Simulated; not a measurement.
input.yaml

```yaml
crystal:
  lattice:
    - [4.0977642473, 0.0, 0.0]
    - [0.0, 4.0977642473, 0.0]
    - [0.0, 0.0, 4.0977642473]
  atoms:
    - { symbol: "Y", position: [0.0, 0.0, 0.0] }
    - { symbol: B, position: [0.1989100792, 0.5, 0.5] }
    - { symbol: B, position: [0.5, 0.1989100792, 0.5] }
    - { symbol: B, position: [0.8010899208, 0.5, 0.5] }
    - { symbol: B, position: [0.5, 0.8010899208, 0.5] }
    - { symbol: B, position: [0.5, 0.5, 0.1989100792] }
    - { symbol: B, position: [0.5, 0.5, 0.8010899208] }
basis:
  ecutwfc: 420
kpoints:
  mp_grid: { grid: [10, 10, 10] }
  band_path:
    path:
      - [[0.0, 0.0, 0.0], [0.0, 0.5, 0.0], [0.5, 0.5, 0.0], [0.0, 0.0, 0.0], [0.5, 0.5, 0.5], [0.0, 0.5, 0.0]]
      - [[0.5, 0.5, 0.5], [0.5, 0.5, 0.0]]
    npoints: 14
hamiltonian:
  xc: pbe
scf:
  occupations: { method: gaussian, width: 0.1 }
  n_extra_bands: 17
output:
  forces: true
  stress: true
  eigenvalues: true
  populations: true
  dos: { projected: true, de: 0.02, nscf_kmesh: { grid: [15, 15, 15] } }
  bader: true
  write_density: true
  write_potential: true
  elf: true
  volumetric_format: npy
```

Command:
```bash
dft run input.yaml --threads 2 --pin off --max-ram 5120MiB --backend cpu --events-out ev --progress --plain --runs-dir out
```

Method: DFT PBE, scalar-relativistic, plane waves, PAW.

Part of what the program printed, abridged (final results; tables in files aren't shown):

```
SCF 1 converged in 6 iterations: F = -4786.987521 eV  dr2 = 4.45e-9
SCF converged after 6 iterations
Free energy (F): -4786.987521 eV
Harris-Foulkes:  -4786.987521 eV  (|F-HF|=1.74e-9)
Internal energy: -4786.982226 eV  (E = F + TS)
E sigma→0 (E₀):  -4786.984873 eV
Entropy (-TS):   -0.005294 eV (-0.756 meV/atom)
Fermi energy:    11.525828 eV
--- Per-component energies (eV) ---
  E_band       = -42.935688
  E_kinetic    = 607.608860
  E_local      = -674.755039  (includes V_loc(G=0)·N_el)
  E_nonlocal   = 118.255292
  E_hartree    = 204.013508
  E_xc         = -370.004139
  E_vxc        = -432.908255  (∫ρ·V_xc dr)
  E_paw        = -3297.087738  (= ΣΔE_a)
  E_vpaw       = -69.164433  (= ΣTr[D̂ρ^β])
  E_aug_tail   = -0.000011  (compensation charges beyond the density's cutoff)
  E_ewald      = -1375.012960
  E_smearing   = -0.005294  (= −TS)
--- Forces (eV/Å), atoms counted from 1 ---
  atom   1  Y      0.00000000     0.00000000     0.00000000
  atom   2  B     -0.00177829     0.00000000     0.00000000
  atom   3  B      0.00000000    -0.00177829     0.00000000
  atom   4  B      0.00177829     0.00000000     0.00000000
  atom   5  B      0.00000000     0.00177829     0.00000000
  atom   6  B      0.00000000     0.00000000    -0.00177829
  atom   7  B      0.00000000     0.00000000     0.00177829
--- Stress (GPa, compression-positive) ---
        0.007686       0.000000       0.000000
        0.000000       0.007686       0.000000
        0.000000       0.000000       0.007686
  P = ⅓ Tr σ = 0.0077 GPa (0.077 kbar)
--- Band table (eV; the first three rows and the last of 56) ---
  k-point 0: bands = ["-32.6908", "-12.6165", "-12.6165", "-12.6165", "-4.5220", "2.9649", "3.4384", "3.4384", "3.4384", "4.4168", "4.4168", "9.5386", "9.5386", "9.5386", "12.5070", "12.5070", "12.6174", "12.6174", "12.6174", "14.5179", "14.5179", "14.5179", "15.9236", "17.5435", "17.5435", "17.5435", "22.9721", "22.9721", "24.4310", "24.8777", "24.8777", "24.8777"]
  k-point 1: bands = ["-32.6904", "-12.6269", "-12.6153", "-12.6153", "-4.4819", "2.4265", "3.4622", "3.4622", "3.5013", "4.4596", "5.0131", "9.2459", "9.2459", "9.5863", "11.4584", "12.5989", "12.9894", "12.9894", "13.7264", "14.3294", "14.3294", "14.3766", "15.5752", "17.9255", "17.9459", "17.9459", "22.1882", "23.0028", "24.6747", "24.7183", "24.8833", "24.8833"]
  k-point 2: bands = ["-32.6894", "-12.6541", "-12.6122", "-12.6122", "-4.3718", "1.6304", "3.5274", "3.5274", "3.6033", "4.5792", "6.0408", "8.6669", "8.6669", "9.7210", "10.4781", "12.8573", "13.3657", "13.3657", "14.0119", "14.4478", "14.4478", "14.8687", "15.0140", "18.5163", "18.8848", "18.8848", "20.6473", "23.1000", "24.1246", "24.8323", "24.8323", "25.3338"]
  k-point 55: bands = ["-32.6791", "-12.6849", "-12.6849", "-12.6849", "-3.5361", "1.3025", "1.3025", "1.3025", "5.6260", "5.6260", "5.6260", "8.9548", "8.9548", "8.9548", "14.1990", "14.3050", "14.3050", "14.6090", "14.6090", "14.6090", "15.9332", "17.7720", "17.7720", "17.7720", "18.8622", "18.8622", "18.8622", "19.9967", "19.9967", "19.9967", "20.3093", "20.3093"]
--- Löwdin populations: 7 sites ---
  site symbol q [e]
     0      Y      9.7925
     1      B      3.1872
     2      B      3.1872
     3      B      3.1872
     4      B      3.1872
     5      B      3.1872
     6      B      3.1872
  spilling = 0.002901 (of n_electrons = 29.000000)
--- Bader charges: 7 sites ---
  site symbol charge [e]  shift [e]
     0      Y      1.8635     0.0000
     1      B     -0.3106     0.0000
     2      B     -0.3106     0.0000
     3      B     -0.3106     0.0000
     4      B     -0.3106     0.0000
     5      B     -0.3106     0.0000
     6      B     -0.3106     0.0000
  estimated error of the sums over rays = 2.3e-4 e
```

Self-consistency was reached.

The run took 34 s on 2 threads of Arm Neoverse V1, on a shared host, peak memory 0.42 GiB.